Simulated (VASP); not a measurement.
**MgSn: equation of state with PBE**

The system is MgSn.

```xyz
2
Lattice="3.3320 0.0000 0.0000 0.0000 3.3320 0.0000 0.0000 0.0000 4.2286" Properties=species:S:1:pos:R:3 pbc="T T T"
Sn    1.6660    1.6660    2.1143
Mg    0.0000    0.0000    0.0000
```

The cell comes from a database or a generator and needn't be the stable form of this composition.

```yaml
Program: VASP 6.6.1
Task: equation of state
Functional: PBE
Potentials_or_basis: VASP PAW PBE potentials, release 64 (Sn_d, Mg)
Cutoff: 520 eV
k_mesh: 8 × 8 × 6
Occupations: fermi-dirac, width 0.05 eV
Spin: no spin polarisation
```

```yaml
Equilibrium_volume: 24.07 Å³/atom
Bulk_modulus_at_fixed_shape_and_positions: 46 GPa
Pressure_derivative_of_the_bulk_modulus: 4.4
```

Energy against volume, from the lowest point:
```tsv
volume (Å³/atom)	energy (meV/atom)
22.065	27.91
22.534	15.73
23.004	7.25
23.473	2.12
23.942	0.00
24.412	0.58
24.881	3.57
```

All runs of the series together: 2.6 min on 1 thread of Intel(R) Xeon(R) Platinum 8259CL CPU @ 2.50GHz (Skylake/Cascade Lake) (shared host).

Caveat: the cell was scaled at fixed shape and fractional positions, which overstates the stiffness of a crystal with free parameters, most of all of layers and chains.
